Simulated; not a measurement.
**AlCo: equation of state with r2SCAN**

AlCo:

```
Co Al
1.0
     2.81940    0.00000    0.00000
     0.00000    2.81940    0.00000
     0.00000    0.00000    2.81940
Co Al
1 1
Direct
  0.50000 0.50000 0.50000
  0.00000 0.00000 0.00000
```

The cell is a database's computed one.

| Quantity | Value |
| --- | --- |
| Program | unnamed code |
| Task | equation of state |
| Functional | r2SCAN |
| Potentials or basis | all-electron LAPW, scalar-relativistic |
| Basis error allowed | 0.001 eV/atom |
| k mesh | 9 × 9 × 9 |
| Occupations | fermi-dirac, width 0.05 eV |
| Spin | collinear spin, ferromagnetic start |
| Starting moments | [2.0, 0.0] μB |

The equilibrium volume is 11.26 Å³/atom and the bulk modulus is 187 GPa. The pressure derivative of the bulk modulus is 5.7 (rough: it moves with the points fitted).

Energy against volume, from the lowest point:
```
volume (Å³/atom)  energy (meV/atom)
          10.533              31.78
          10.758              14.56
          10.982               4.27
          11.206               0.00
          11.430               1.34
          11.654               7.56
          11.878              17.48
```

All runs of the series together: 3.8 min on 2 threads of Arm Neoverse V1, with other jobs on the host.

Caveat: the starting moments weren't kept.
